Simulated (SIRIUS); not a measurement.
# CaSi2 (R-3m) in SIRIUS: convergence with k mesh

Aim: find how far k mesh must go before the results for CaSi2 settle, at PBE. This setting moves, with any that are tied to it; all else stays.

All numbers are computed with SIRIUS 7.12.0; they aren't measurements. Logs are shortened: lines on timing, memory, paths and dates and some standing lists are left out, and cuts for length are marked. The log counts tension as positive stress, the text compression.

## Step 1: Starting point

Symmetry: R-3m, No. 166, trigonal system. The conventional cell has a = 3.838 Å, b = 3.838 Å, c = 15.836 Å, α = 90.00°, β = 90.00°, γ = 120.00°. Ca (site symmetry -3m) has 8 Si at 3.10 to 3.12 Å as nearest neighbours. Si (site symmetry 3m) has 3 Si at 2.41 Å as nearest neighbours.

The cell is a database's computed one.

## Step 2: With k mesh 1 × 1 × 1

sirius.json

```json
{
  "control": {
    "processing_unit": "cpu",
    "std_evp_solver_name": "lapack",
    "gen_evp_solver_name": "lapack",
    "verbosity": 2,
    "print_forces": true,
    "ortho_rf": true,
    "use_second_variation": true,
    "rmt_max": 3.0,
    "num_bands_to_print": 24,
    "save_wf": true
  },
  "parameters": {
    "electronic_structure_method": "full_potential_lapwlo",
    "xc_functionals": ["XC_GGA_X_PBE", "XC_GGA_C_PBE"],
    "core_relativity": "dirac",
    "valence_relativity": "iora",
    "num_fv_states": 25,
    "smearing": "fermi_dirac",
    "smearing_width": 0.0018374661,
    "pw_cutoff": 20,
    "gk_cutoff": 3.48,
    "lmax_apw": 10,
    "lmax_rho": 8,
    "lmax_pot": 8,
    "num_mag_dims": 0,
    "auto_rmt": 0,
    "ngridk": [1, 1, 1],
    "shiftk": [0, 0, 0],
    "num_dft_iter": 80,
    "energy_tol": 1e-07,
    "density_tol": 1e-05,
    "use_symmetry": true
  },
  "settings": {"tol_ne": 1e-10},
  "iterative_solver": {"type": "exact"},
  "mixer": {"type": "anderson", "beta": 0.5, "max_history": 8},
  "unit_cell": {
    "lattice_vectors": [
      [3.626631485, 2.0938366641, 9.9749444637],
      [-3.626631485, 2.0938366641, 9.9749444637],
      [0.0, -4.1876733282, 9.9749444637]
    ],
    "atom_types": ["Ca", "Si"],
    "atom_files": {"Ca": "Ca.json", "Si": "Si.json"},
    "atoms": {"Ca": [[0.0, 0.0, 0.0]], "Si": [[0.19683955, 0.19683955, 0.19683955], [0.80316045, 0.80316045, 0.80316045]]}
  }
}
```

Ca.json

```json
{
  "name": "calcium",
  "symbol": "Ca",
  "number": 20,
  "mass": 40.078,
  "rmin": 1e-06,
  "rmt": 2.34,
  "nrmt": 800,
  "rinf": 19.35,
  "core": "1s2s2p",
  "valence": [
    {"basis": [{"enu": -0.03, "dme": 0, "n": 0, "auto": 0}, {"enu": -0.03, "dme": 1, "n": 0, "auto": 0}]},
    {"l": 0, "n": 1, "basis": [{"enu": 0.07, "dme": 0, "n": 0, "auto": 0}]},
    {"l": 1, "n": 2, "basis": [{"enu": 0.07, "dme": 0, "n": 0, "auto": 0}]},
    {"l": 2, "n": 3, "basis": [{"enu": 0.07, "dme": 0, "n": 0, "auto": 0}]},
    {"l": 3, "n": 4, "basis": [{"enu": 0.07, "dme": 0, "n": 0, "auto": 0}]}
  ],
  "lo": [
    {"l": 0, "basis": [{"enu": 0.07, "dme": 0, "n": 0, "auto": 0}, {"enu": 0.07, "dme": 1, "n": 0, "auto": 0}]},
    {
      "l": 0,
      "basis": [{"enu": -1.5075, "dme": 0, "n": 3, "auto": 1}, {"enu": -1.5075, "dme": 1, "n": 3, "auto": 1}]
    },
    {
      "l": 0,
      "basis": [{"enu": -1.5075, "dme": 1, "n": 3, "auto": 1}, {"enu": 0.07, "dme": 0, "n": 0, "auto": 0}]
    },
    {"l": 0, "basis": [{"enu": 0.07, "dme": 0, "n": 0, "auto": 0}, {"enu": 2.9921, "dme": 0, "n": 0, "auto": 0}]},
    {"l": 1, "basis": [{"enu": 0.07, "dme": 0, "n": 0, "auto": 0}, {"enu": 0.07, "dme": 1, "n": 0, "auto": 0}]},
    {
      "l": 1,
      "basis": [{"enu": -0.8168, "dme": 0, "n": 3, "auto": 1}, {"enu": -0.8168, "dme": 1, "n": 3, "auto": 1}]
    },
    {
      "l": 1,
      "basis": [{"enu": -0.8168, "dme": 1, "n": 3, "auto": 1}, {"enu": 0.07, "dme": 0, "n": 0, "auto": 0}]
    },
    {"l": 1, "basis": [{"enu": 0.07, "dme": 0, "n": 0, "auto": 0}, {"enu": 3.4304, "dme": 0, "n": 0, "auto": 0}]},
    {"l": 2, "basis": [{"enu": 0.07, "dme": 0, "n": 0, "auto": 0}, {"enu": 0.07, "dme": 1, "n": 0, "auto": 0}]},
    {"l": 2, "basis": [{"enu": 0.07, "dme": 1, "n": 0, "auto": 0}, {"enu": 0.07, "dme": 2, "n": 0, "auto": 0}]},
    {"l": 2, "basis": [{"enu": 0.07, "dme": 0, "n": 0, "auto": 0}, {"enu": 2.919, "dme": 0, "n": 0, "auto": 0}]},
    {"l": 3, "basis": [{"enu": 0.07, "dme": 0, "n": 0, "auto": 0}, {"enu": 0.07, "dme": 1, "n": 0, "auto": 0}]}
  ],
  "free_atom": [... radial grid and density of the free atom, the start of the SCF ...]
}
```

Si.json

```json
{
  "name": "silicon",
  "symbol": "Si",
  "number": 14,
  "mass": 28.0855,
  "rmin": 1e-06,
  "rmt": 2.24,
  "nrmt": 800,
  "rinf": 17.42,
  "core": "1s",
  "valence": [
    {"basis": [{"enu": -0.03, "dme": 0, "n": 0, "auto": 0}, {"enu": -0.03, "dme": 1, "n": 0, "auto": 0}]},
    {"l": 0, "n": 1, "basis": [{"enu": -0.0033, "dme": 0, "n": 0, "auto": 0}]},
    {"l": 1, "n": 2, "basis": [{"enu": 0.07, "dme": 0, "n": 0, "auto": 0}]},
    {"l": 2, "n": 3, "basis": [{"enu": 0.07, "dme": 0, "n": 0, "auto": 0}]},
    {"l": 3, "n": 4, "basis": [{"enu": 0.07, "dme": 0, "n": 0, "auto": 0}]}
  ],
  "lo": [
    {
      "l": 0,
      "basis": [{"enu": -0.0033, "dme": 0, "n": 0, "auto": 0}, {"enu": -0.0033, "dme": 1, "n": 0, "auto": 0}]
    },
    {
      "l": 0,
      "basis": [{"enu": -4.8707, "dme": 0, "n": 2, "auto": 1}, {"enu": -4.8707, "dme": 1, "n": 2, "auto": 1}]
    },
    {
      "l": 0,
      "basis": [{"enu": -4.8707, "dme": 1, "n": 2, "auto": 1}, {"enu": -0.0033, "dme": 0, "n": 0, "auto": 0}]
    },
    {
      "l": 0,
      "basis": [{"enu": -0.0033, "dme": 0, "n": 0, "auto": 0}, {"enu": 3.1855, "dme": 0, "n": 0, "auto": 0}]
    },
    {"l": 1, "basis": [{"enu": 0.07, "dme": 0, "n": 0, "auto": 0}, {"enu": 0.07, "dme": 1, "n": 0, "auto": 0}]},
    {
      "l": 1,
      "basis": [{"enu": -3.2898, "dme": 0, "n": 2, "auto": 1}, {"enu": -3.2898, "dme": 1, "n": 2, "auto": 1}]
    },
    {
      "l": 1,
      "basis": [{"enu": -3.2898, "dme": 1, "n": 2, "auto": 1}, {"enu": 0.07, "dme": 0, "n": 0, "auto": 0}]
    },
    {"l": 1, "basis": [{"enu": 0.07, "dme": 0, "n": 0, "auto": 0}, {"enu": 3.7371, "dme": 0, "n": 0, "auto": 0}]},
    {"l": 2, "basis": [{"enu": 0.07, "dme": 0, "n": 0, "auto": 0}, {"enu": 0.07, "dme": 1, "n": 0, "auto": 0}]},
    {"l": 2, "basis": [{"enu": 0.07, "dme": 1, "n": 0, "auto": 0}, {"enu": 0.07, "dme": 2, "n": 0, "auto": 0}]},
    {"l": 2, "basis": [{"enu": 0.07, "dme": 0, "n": 0, "auto": 0}, {"enu": 3.1791, "dme": 0, "n": 0, "auto": 0}]},
    {"l": 3, "basis": [{"enu": 0.07, "dme": 0, "n": 0, "auto": 0}, {"enu": 0.07, "dme": 1, "n": 0, "auto": 0}]}
  ],
  "free_atom": [... radial grid and density of the free atom, the start of the SCF ...]
}
```

sirius_start.json

```json
{
  "control": {
    "processing_unit": "cpu",
    "std_evp_solver_name": "lapack",
    "gen_evp_solver_name": "lapack",
    "verbosity": 1,
    "print_forces": false,
    "ortho_rf": true,
    "use_second_variation": true,
    "rmt_max": 3.0,
    "num_bands_to_print": 24,
    "save_wf": false
  },
  "parameters": {
    "electronic_structure_method": "full_potential_lapwlo",
    "xc_functionals": ["XC_LDA_X", "XC_LDA_C_PW"],
    "core_relativity": "dirac",
    "valence_relativity": "iora",
    "num_fv_states": 25,
    "smearing": "fermi_dirac",
    "smearing_width": 0.0055123983,
    "pw_cutoff": 20,
    "gk_cutoff": 2.79,
    "lmax_apw": 10,
    "lmax_rho": 8,
    "lmax_pot": 8,
    "num_mag_dims": 0,
    "auto_rmt": 0,
    "ngridk": [1, 1, 1],
    "shiftk": [0, 0, 0],
    "num_dft_iter": 30,
    "energy_tol": 0.01,
    "density_tol": 0.05,
    "use_symmetry": true
  },
  "settings": {"tol_ne": 1e-10},
  "iterative_solver": {"type": "exact"},
  "mixer": {"type": "anderson", "beta": 0.5, "max_history": 8},
  "unit_cell": {
    "lattice_vectors": [
      [3.626631485, 2.0938366641, 9.9749444637],
      [-3.626631485, 2.0938366641, 9.9749444637],
      [0.0, -4.1876733282, 9.9749444637]
    ],
    "atom_types": ["Ca", "Si"],
    "atom_files": {"Ca": "Ca.json", "Si": "Si.json"},
    "atoms": {"Ca": [[0.0, 0.0, 0.0]], "Si": [[0.19683955, 0.19683955, 0.19683955], [0.80316045, 0.80316045, 0.80316045]]}
  }
}
```

Potentials or basis: all-electron FP-LAPW, apw+lo standard.

Command:

```bash
> OMP_NUM_THREADS=1 sirius.scf --input=sirius_start.json --output=start.json
> OMP_NUM_THREADS=1 sirius.scf --input=sirius.json --output=output.json --task=1
```

Run time: 67 s. Hardware: 1 thread of AMD EPYC (Zen 3), shared host; peak memory 0.49 GiB.

Results:

```
Free energy                                       : -34294.1909 eV
Largest force                                     : 0.626 eV/Å
Band gap on the k mesh                            : 2.82 eV, direct
All electrons inside the program's atomic spheres : Ca 18.14; Si 12.38 (radii Ca 2.34, Si 2.24 bohr)
```

## Step 3: With k mesh 2 × 2 × 2

Edit sirius.json of step 2 so:

```diff
@@ -28,3 +28,3 @@
     "auto_rmt": 0,
-    "ngridk": [1, 1, 1],
+    "ngridk": [2, 2, 2],
     "shiftk": [0, 0, 0],
```

Ca.json is that of step 2.

Si.json is that of step 2.

sirius_start.json is that of step 2.

Potentials or basis: all-electron FP-LAPW, apw+lo standard.

Command:

```bash
> OMP_NUM_THREADS=1 sirius.scf --input=sirius_start.json --output=start.json
> OMP_NUM_THREADS=1 sirius.scf --input=sirius.json --output=output.json --task=1
```

It took 93 s on 1 thread of AMD EPYC (Zen 3), shared host; peak memory 0.51 GiB.

What came out:

- Free energy: -34299.1186 eV
- Largest force: 0.345 eV/Å
- Band gap on the k mesh: none (metal or under the smearing width)
- All electrons inside the program's atomic spheres: Ca 18.12; Si 12.36 (radii Ca 2.34, Si 2.24 bohr)

## Step 4: With k mesh 4 × 4 × 4

Edit sirius.json of step 3 so:

```diff
@@ -28,3 +28,3 @@
     "auto_rmt": 0,
-    "ngridk": [2, 2, 2],
+    "ngridk": [4, 4, 4],
     "shiftk": [0, 0, 0],
```

Ca.json

```json
{
  "name": "calcium",
  "symbol": "Ca",
  "number": 20,
  "mass": 40.078,
  "rmin": 1e-06,
  "rmt": 2.34,
  "nrmt": 800,
  "rinf": 19.35,
  "core": "1s2s2p",
  "valence": [
    {"basis": [{"enu": 0.0, "dme": 0, "n": 0, "auto": 0}, {"enu": 0.0, "dme": 1, "n": 0, "auto": 0}]},
    {"l": 0, "n": 1, "basis": [{"enu": 0.1, "dme": 0, "n": 0, "auto": 0}]},
    {"l": 1, "n": 2, "basis": [{"enu": 0.1, "dme": 0, "n": 0, "auto": 0}]},
    {"l": 2, "n": 3, "basis": [{"enu": 0.1, "dme": 0, "n": 0, "auto": 0}]},
    {"l": 3, "n": 4, "basis": [{"enu": 0.1, "dme": 0, "n": 0, "auto": 0}]}
  ],
  "lo": [
    {"l": 0, "basis": [{"enu": 0.1, "dme": 0, "n": 0, "auto": 0}, {"enu": 0.1, "dme": 1, "n": 0, "auto": 0}]},
    {
      "l": 0,
      "basis": [{"enu": -1.4775, "dme": 0, "n": 3, "auto": 1}, {"enu": -1.4775, "dme": 1, "n": 3, "auto": 1}]
    },
    {"l": 0, "basis": [{"enu": -1.4775, "dme": 1, "n": 3, "auto": 1}, {"enu": 0.1, "dme": 0, "n": 0, "auto": 0}]},
    {"l": 0, "basis": [{"enu": 0.1, "dme": 0, "n": 0, "auto": 0}, {"enu": 3.0221, "dme": 0, "n": 0, "auto": 0}]},
    {"l": 1, "basis": [{"enu": 0.1, "dme": 0, "n": 0, "auto": 0}, {"enu": 0.1, "dme": 1, "n": 0, "auto": 0}]},
    {
      "l": 1,
      "basis": [{"enu": -0.7868, "dme": 0, "n": 3, "auto": 1}, {"enu": -0.7868, "dme": 1, "n": 3, "auto": 1}]
    },
    {"l": 1, "basis": [{"enu": -0.7868, "dme": 1, "n": 3, "auto": 1}, {"enu": 0.1, "dme": 0, "n": 0, "auto": 0}]},
    {"l": 1, "basis": [{"enu": 0.1, "dme": 0, "n": 0, "auto": 0}, {"enu": 3.4604, "dme": 0, "n": 0, "auto": 0}]},
    {"l": 2, "basis": [{"enu": 0.1, "dme": 0, "n": 0, "auto": 0}, {"enu": 0.1, "dme": 1, "n": 0, "auto": 0}]},
    {"l": 2, "basis": [{"enu": 0.1, "dme": 1, "n": 0, "auto": 0}, {"enu": 0.1, "dme": 2, "n": 0, "auto": 0}]},
    {"l": 2, "basis": [{"enu": 0.1, "dme": 0, "n": 0, "auto": 0}, {"enu": 2.949, "dme": 0, "n": 0, "auto": 0}]},
    {"l": 3, "basis": [{"enu": 0.1, "dme": 0, "n": 0, "auto": 0}, {"enu": 0.1, "dme": 1, "n": 0, "auto": 0}]}
  ],
  "free_atom": [... radial grid and density of the free atom, the start of the SCF ...]
}
```

Si.json

```json
{
  "name": "silicon",
  "symbol": "Si",
  "number": 14,
  "mass": 28.0855,
  "rmin": 1e-06,
  "rmt": 2.24,
  "nrmt": 800,
  "rinf": 17.42,
  "core": "1s",
  "valence": [
    {"basis": [{"enu": 0.0, "dme": 0, "n": 0, "auto": 0}, {"enu": 0.0, "dme": 1, "n": 0, "auto": 0}]},
    {"l": 0, "n": 1, "basis": [{"enu": 0.0267, "dme": 0, "n": 0, "auto": 0}]},
    {"l": 1, "n": 2, "basis": [{"enu": 0.1, "dme": 0, "n": 0, "auto": 0}]},
    {"l": 2, "n": 3, "basis": [{"enu": 0.1, "dme": 0, "n": 0, "auto": 0}]},
    {"l": 3, "n": 4, "basis": [{"enu": 0.1, "dme": 0, "n": 0, "auto": 0}]}
  ],
  "lo": [
    {
      "l": 0,
      "basis": [{"enu": 0.0267, "dme": 0, "n": 0, "auto": 0}, {"enu": 0.0267, "dme": 1, "n": 0, "auto": 0}]
    },
    {
      "l": 0,
      "basis": [{"enu": -4.8407, "dme": 0, "n": 2, "auto": 1}, {"enu": -4.8407, "dme": 1, "n": 2, "auto": 1}]
    },
    {
      "l": 0,
      "basis": [{"enu": -4.8407, "dme": 1, "n": 2, "auto": 1}, {"enu": 0.0267, "dme": 0, "n": 0, "auto": 0}]
    },
    {
      "l": 0,
      "basis": [{"enu": 0.0267, "dme": 0, "n": 0, "auto": 0}, {"enu": 3.2155, "dme": 0, "n": 0, "auto": 0}]
    },
    {"l": 1, "basis": [{"enu": 0.1, "dme": 0, "n": 0, "auto": 0}, {"enu": 0.1, "dme": 1, "n": 0, "auto": 0}]},
    {
      "l": 1,
      "basis": [{"enu": -3.2598, "dme": 0, "n": 2, "auto": 1}, {"enu": -3.2598, "dme": 1, "n": 2, "auto": 1}]
    },
    {"l": 1, "basis": [{"enu": -3.2598, "dme": 1, "n": 2, "auto": 1}, {"enu": 0.1, "dme": 0, "n": 0, "auto": 0}]},
    {"l": 1, "basis": [{"enu": 0.1, "dme": 0, "n": 0, "auto": 0}, {"enu": 3.7671, "dme": 0, "n": 0, "auto": 0}]},
    {"l": 2, "basis": [{"enu": 0.1, "dme": 0, "n": 0, "auto": 0}, {"enu": 0.1, "dme": 1, "n": 0, "auto": 0}]},
    {"l": 2, "basis": [{"enu": 0.1, "dme": 1, "n": 0, "auto": 0}, {"enu": 0.1, "dme": 2, "n": 0, "auto": 0}]},
    {"l": 2, "basis": [{"enu": 0.1, "dme": 0, "n": 0, "auto": 0}, {"enu": 3.2091, "dme": 0, "n": 0, "auto": 0}]},
    {"l": 3, "basis": [{"enu": 0.1, "dme": 0, "n": 0, "auto": 0}, {"enu": 0.1, "dme": 1, "n": 0, "auto": 0}]}
  ],
  "free_atom": [... radial grid and density of the free atom, the start of the SCF ...]
}
```

Edit sirius_start.json of step 3 so:

```diff
@@ -28,3 +28,3 @@
     "auto_rmt": 0,
-    "ngridk": [1, 1, 1],
+    "ngridk": [2, 2, 2],
     "shiftk": [0, 0, 0],
```

Command:

```bash
> OMP_NUM_THREADS=1 sirius.scf --input=sirius_start.json --output=start.json
> OMP_NUM_THREADS=1 sirius.scf --input=sirius.json --output=output.json --task=1
```

Run time: 89 s. Hardware: 1 thread of AMD EPYC (Zen 3), shared host; peak memory 0.54 GiB.

Results:

* Free energy: -34300.1692 eV
* Largest force: 0.107 eV/Å
* Band gap on the k mesh: none (metal or under the smearing width)
* All electrons inside the program's atomic spheres: Ca 18.13; Si 12.35 (radii Ca 2.34, Si 2.24 bohr)

## Step 5: With k mesh 5 × 5 × 5

Edit sirius.json of step 4 so:

```diff
@@ -28,3 +28,3 @@
     "auto_rmt": 0,
-    "ngridk": [4, 4, 4],
+    "ngridk": [5, 5, 5],
     "shiftk": [0, 0, 0],
```

Ca.json is that of step 4.

Si.json is that of step 4.

sirius_start.json is that of step 4.

Command:

```bash
> OMP_NUM_THREADS=1 sirius.scf --input=sirius_start.json --output=start.json
> OMP_NUM_THREADS=1 sirius.scf --input=sirius.json --output=output.json --task=1
```

Wall time 99 s (1 thread of AMD EPYC (Zen 3), shared host); peak memory 0.57 GiB.

What came out:

| Quantity | Value |
| --- | --- |
| Free energy | -34300.2436 eV |
| Largest force | 0.046 eV/Å |
| Band gap on the k mesh | none (metal or under the smearing width) |
| All electrons inside the program's atomic spheres | Ca 18.13; Si 12.34 (radii Ca 2.34, Si 2.24 bohr) |

## Step 6: With k mesh 6 × 6 × 6

Edit sirius.json of step 5 so:

```diff
@@ -28,3 +28,3 @@
     "auto_rmt": 0,
-    "ngridk": [5, 5, 5],
+    "ngridk": [6, 6, 6],
     "shiftk": [0, 0, 0],
```

Ca.json is that of step 5.

Si.json is that of step 5.

sirius_start.json is that of step 5.

Potentials or basis: all-electron FP-LAPW, apw+lo standard.

Command:

```bash
> OMP_NUM_THREADS=1 sirius.scf --input=sirius_start.json --output=start.json
> OMP_NUM_THREADS=1 sirius.scf --input=sirius.json --output=output.json --task=1
```

It took 1.9 min on 1 thread of AMD EPYC (Zen 3), shared host; peak memory 0.62 GiB.

What came out:

```yaml
Free_energy: -34300.2747 eV
Largest_force: 0.051 eV/Å
Band_gap_on_the_k_mesh: none (metal or under the smearing width)
All_electrons_inside_the_program's_atomic_spheres: Ca 18.13; Si 12.34 (radii Ca 2.34, Si 2.24 bohr)
```

## Step 7: With k mesh 8 × 8 × 8

Edit sirius.json of step 6 so:

```diff
@@ -28,3 +28,3 @@
     "auto_rmt": 0,
-    "ngridk": [6, 6, 6],
+    "ngridk": [8, 8, 8],
     "shiftk": [0, 0, 0],
```

Ca.json is that of step 6.

Si.json is that of step 6.

Edit sirius_start.json of step 6 so:

```diff
@@ -28,3 +28,3 @@
     "auto_rmt": 0,
-    "ngridk": [2, 2, 2],
+    "ngridk": [3, 3, 3],
     "shiftk": [0, 0, 0],
```

Command:

```bash
> OMP_NUM_THREADS=1 sirius.scf --input=sirius_start.json --output=start.json
> OMP_NUM_THREADS=1 sirius.scf --input=sirius.json --output=output.json --task=1
```

Run time: 2.9 min. Hardware: 1 thread of AMD EPYC (Zen 3), shared host; peak memory 0.76 GiB.

The run converged. Its results:

```yaml
Free_energy: -34300.2958 eV
Largest_force: 0.105 eV/Å
Band_gap_on_the_k_mesh: none (metal or under the smearing width)
All_electrons_inside_the_program's_atomic_spheres: Ca 18.13; Si 12.34 (radii Ca 2.34, Si 2.24 bohr)
```

(Part 1 of 2 ends here.)
